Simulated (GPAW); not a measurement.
## In in GPAW: the effect of target pressure

The system is In.

```
In
1.0
    -1.88253    1.88253    1.88253
     1.88253   -1.88253    1.88253
     1.88253    1.88253   -1.88253
In
1
Cartesian
  0.0000 0.0000 0.0000
```

This isn't the form of In at room conditions, which is tetragonal.

Alike in all runs:

```yaml
Program: GPAW 26.7.0
Task: relaxation of cell and atoms
Functional: PBEsol
Potentials_or_basis: PAW data sets generated in the run's folder for this functional
Cutoff: 600 eV
Basis: pw
k_mesh: 10 × 10 × 10
Occupations: fermi-dirac, width 0.05 eV
Spin: no spin polarisation
```

Each run relaxes the cell or the atoms first.

```csv
target pressure,target pressure,relaxed volume (Å³/atom)
0 GPa,-,25.51
2 GPa,2 GPa,24.55
5 GPa,5 GPa,23.37
10 GPa,10 GPa,?
20 GPa,20 GPa,20.14
30 GPa,30 GPa,18.88
```

Problem. What does the run with target pressure 10 GPa give?

Solution. Relaxed volume 21.99 Å³/atom.

Worked out: In Murnaghan's law V^(-B') rises as a straight line in P. The other rows fit best with B' = 4.5, V0 = 25.52 Å³/atom and B0 = 47 GPa, which gives 21.98 Å³/atom at 10 GPa, against the run's 21.99.

Caveats: the real-space grid changes only in steps as the cell moves; the volume moved by over 15 % at a fixed basis, so the end points are rough (some runs).

Time and hardware: 6 timed runs behind this (PBEsol cell relaxation) took 24 to 42 s of wall time each (median 40 s), on one thread of Arm Neoverse V2. The hosts were shared with other jobs.
